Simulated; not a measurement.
Nb2CS2: reading a single point

```
CELL_PARAMETERS angstrom
1.63566 2.83304 0.00000
-1.63566 2.83304 0.00000
0.00000 -1.88869 8.48138
ATOMIC_POSITIONS crystal
Nb 0.37400 0.37400 0.12200
Nb 0.62600 0.62600 0.87800
S 0.23000 0.23000 0.69000
S 0.77000 0.77000 0.31000
C 0.00000 0.00000 0.00000
```

Method: PBEsol, no spin polarisation; PAW, plane waves to 420 eV, 10×10×10 Γ-centred mesh, fermi-dirac occupations (width 0.1 eV), atoms fixed.

Q: Is it stable against the elements?

A: -0.86 eV an atom against the elements' usual phases (free molecules for gases, crystals otherwise, with no correction for O₂ or N₂), so it is bound against them; other compounds may still compete. Relaxing would lower it.

Q: Is the cell too large or too small?

A: The pressure is 12.6 GPa (compression positive), so with the atoms held at these fractions the cell would first expand; the forces are large, so a full relaxation may end otherwise. The principal stresses 7.5, 7.5, 22.8 GPa differ, so its shape would change too.

Q: Which element gives electrons and which takes them?

A: Bader charges in e: Nb +1.61, C -1.74, S -0.75. In the mean Nb gives up most and C takes most.

Q: Is there a gap?

A: It is a metal, with about 1.2 states/eV a cell as the mean within 0.25 eV of the Fermi level, mostly Nb d (48 %) and S p (40 %).

Origin: a database entry at a rescaled volume. Caveats: forces this large suggest misplaced atoms in the database entry; atoms or cell far from equilibrium.

The run behind this (5 atoms in its input) took 51 s on one thread (processor not recorded). The program was a development build.
